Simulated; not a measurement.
LaSi2:

```
CELL_PARAMETERS angstrom
-2.14050 2.14050 6.87500
2.14050 -2.14050 6.87500
2.14050 2.14050 -6.87500
ATOMIC_POSITIONS crystal
La 0.75000 0.25000 0.50000
La 0.00000 0.00000 0.00000
Si 0.58400 0.58400 0.00000
Si 0.33400 0.83400 0.50000
Si 0.16600 0.66600 0.50000
Si 0.41600 0.41600 0.00000
```

- Program: an electronic-structure code
- Task: single point
- Functional: PBEsol
- Potentials or basis: built-in PAW
- Cutoff: 420 eV (not typed: the program's choice for these potentials)
- k mesh: 9 × 9 × 9
- Occupations: fermi-dirac, width 0.05 eV
- Spin: no spin polarisation

On this cell: pressure 0.2 GPa; largest force 0.287 eV/Å; band gap on the k mesh none (metal or under the smearing width).

The same run follows on a disturbed copy (atoms moved at random, drawn with an rms of 0.05 Å):

```
CELL_PARAMETERS angstrom
-2.14050 2.14050 6.87500
2.14050 -2.14050 6.87500
2.14050 2.14050 -6.87500
ATOMIC_POSITIONS crystal
La 0.73894 0.25545 0.50420
La 0.00111 0.01475 0.01915
Si 0.57938 0.57703 0.98776
Si 0.33545 0.83726 0.50444
Si 0.17105 0.67071 0.50843
Si 0.40001 0.40450 0.97864
```

Problem. What changes?

Solution. The energy (extrapolated to zero smearing) moves by +11.0 meV/atom; pressure 0.4 GPa; largest force 0.614 eV/Å; band gap on the k mesh none (metal or under the smearing width).

Forces on the atoms (eV/Å):
```
La  -0.287  0.131  0.373
La  -0.531 -0.240  0.049
Si   0.371  0.311 -0.179
Si  -0.295 -0.024  0.159
Si   0.179 -0.349 -0.473
Si   0.563  0.171  0.071
```

Stress tensor (GPa, compression positive):
```
 0.58  0.07  0.19
 0.07 -0.12 -0.22
 0.19 -0.22  0.85
```

Caveats: the PAW data sets come from PBE, with cores solved anew for the run's functional, which leaves a small shift of forces and pressure.

Timing: of two timed runs behind this (PBEsol single point; inputs of 6 atoms), the shorter took 11 s of wall time and the longer 75 s, on one thread of Intel Xeon at 2.3 GHz. Launch command: `dft run input.yaml --threads 1 --pin off --max-ram 3584MiB --backend cpu --events-out ev --progress --plain --runs-dir out`. The hosts were shared, and the program was a development build.
